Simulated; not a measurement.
**One structure, 4 elements: SnO, SnS, SnSe, SnTe**

Plane-wave DFT with scalar-relativistic PAW potentials, cutoff 420 eV, Γ-centred meshes chosen by cell and gap, Gaussian smearing with energies taken to zero width. Every cell was relaxed (cell and atoms) in a run of its own, within the symmetry of its start. Functional: PBE.

All members share space group Fm-3m and the same sites; only the element on one set of sites changes (O, S, Se, Te). Members needn't be the stable form of their composition. Energies over the elements, where given, are against the elements' standard states in the same functional (H₂, N₂, O₂ and halogens uncorrected, Hg as a solid). The first member:

Space group Fm-3m (No. 225). a = 5.118 Å, b = 5.118 Å, c = 5.118 Å, α = 90.00°, β = 90.00°, γ = 90.00°
| atom | site | symmetry | x | y | z |
| --- | --- | --- | --- | --- | --- |
| Sn | 4a | m-3m | 0.0000 | 0.0000 | 0.0000 |
| O | 4b | m-3m | 0.5000 | 0.0000 | 0.0000 |

| compound | V (Å³/atom) | a (Å) | gap on mesh (eV) | energy over elements (eV/atom) |
| --- | --- | --- | --- | --- |
| SnO | 16.76 | 5.118 | 0.69 | -0.810 |
| SnS | 24.97 | 5.845 | 0.52 | -0.415 |
| SnTe | 32.96 | 6.412 | 0.06 | -0.288 |

Problem. Predict the member with Se.

Solution. V (Å³/atom) 27.77, a (Å) 6.057, gap on mesh (eV) 0.50, energy over elements (eV/atom) -0.436. Interpolating linearly in period between S and Te would give 28.96 Å³/atom (4.3 % too large) and a gap of 0.29 eV, with -0.351 eV/atom over the elements. Over the whole series the volume grows at each step down the group; the gap narrows; binding against the elements is strongest for O.

Spin-orbit coupling is left out, which matters for the bands of heavy elements.

Time and hardware: 9 timed runs behind this (inputs of 2 to 32 atoms) needed 3.5 to 39 s of wall time each (median 9.8 s), on 1 to 10 threads of Arm Neoverse V1 or Intel Xeon Platinum 8259CL (Skylake/Cascade Lake), where recorded. Some hosts were shared with other jobs. The program was a development build.
